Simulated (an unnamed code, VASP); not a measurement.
## One calculation of EuS, two programs

File INCAR:

```
  ALGO = Normal
  EDIFF = 1E-7
  EDIFFG = -0.01
  ENCUT = 600
  GGA = RE
  IBRION = 2
  ISIF = 3
  ISMEAR = -1
  ISPIN = 2
  IVDW = 12
  LASPH = True
  LCHARG = False
  LMAXMIX = 6
  LORBIT = 11
  LREAL = False
  LWAVE = False
  MAGMOM = 7 0
  NELM = 100
  NSW = 40
  PREC = Accurate
  SIGMA = 0.05
```

The input KPOINTS:

```
k-points
0
Gamma
  8 8 8
```

The input POSCAR:

```
EuS
1.0
    0.0000000000      2.9785000000      2.9785000000
    2.9785000000      0.0000000000      2.9785000000
    2.9785000000      2.9785000000      0.0000000000
Eu S
1 1
Direct
    0.0000000000      0.0000000000      0.0000000000
    0.5000000000      0.5000000000      0.5000000000
```

The input input.yaml:

```yaml
crystal:
  lattice:
    - [0.0, 2.9785, 2.9785]
    - [2.9785, 0.0, 2.9785]
    - [2.9785, 2.9785, 0.0]
  atoms:
    - { symbol: Eu, position: [0.0, 0.0, 0.0], spin: 7.0 }
    - { symbol: S, position: [0.5, 0.5, 0.5] }
hamiltonian:
  xc: revpbe
  pseudopotentials: { kind: paw }
  dispersion: d3bj
magnetization:
  spin_polarized: true
kpoints:
  mp_grid: { grid: [8, 8, 8] }
scf:
  occupations: { method: fermi_dirac, width: 0.05 }
output:
  forces: true
  stress: true
relax:
  f_tol: 0.01
  max_steps: 40
  cell: { stress_tol: 0.05 }
```

Alike in both runs: task relaxation of cell and atoms; functional revPBE; dispersion D3(BJ); k mesh 8 × 8 × 8; occupations fermi-dirac, width 0.05 eV; collinear spin, ferromagnetic start.

```csv
,VASP,unnamed code
version,VASP 6.6.1,unnamed code
potentials or method,"VASP PAW PBE potentials, release 64 (Eu, S)",unnamed-code PAW
plane-wave cutoff (eV),600,420
valence electrons in the cell,23,23
```

VASP gave:

- net moment per atom (μB): 3.48
- size of the moment on the site where the two differ most (μB): 6.55
- relaxed volume (Å³/atom): 23.62
- relaxed cell length with the largest relative difference (Å): 4.057
- energy change over the relaxation (meV/atom): -49

Estimate the unnamed code's values.

net moment per atom (μB): 3.48; size of the moment on the site where the two differ most (μB): 6.69; relaxed volume (Å³/atom): 23.75; relaxed cell length with the largest relative difference (Å): 4.065; energy change over the relaxation (meV/atom): -44.

Site moments also hang on the region over which each program counts them.

Caveats: spin-orbit coupling is left out, which moves the levels of the heavy elements; a cell with one magnetic atom can't hold antiferromagnetic order, which such compounds often take; without U or exact exchange the f levels are misplaced, which can close gaps and shift moments and volumes; the PAW data sets were made with another functional, which shifts forces and pressure a little (VASP); the volume moved by -11 % from the deposited cell, more than functionals usually miss (VASP); pairwise dispersion overbinds metals, which lowers pressure and volume (VASP); the plane-wave basis is chosen anew once the cell has moved, so the energies of steps on either side of that aren't comparable (unnamed code). With open d or f shells a metallic result of revPBE can be an artefact of self-interaction; +U or a hybrid may open a gap. The state reached can hang on the start; a lower one may exist.

How long it took:

|  | VASP | unnamed code |
| --- | --- | --- |
| wall time | not given | 12 s |
| run on | 1 core | 2 threads |
| processor | Intel Xeon Platinum 8488C (Sapphire Rapids) | Arm Neoverse V1 |
| launch command | `mpirun -np 1 vasp_std > vasp.out` | `dft run input.yaml --threads 2 --pin off --max-ram 5632MiB --backend cpu --events-out ev --progress --plain --runs-dir out` |

Each time is that of a single run on a host shared with other jobs, which can slow it. The unnamed code's time covers its whole relaxation, of 5 steps. The unnamed code was a development build.
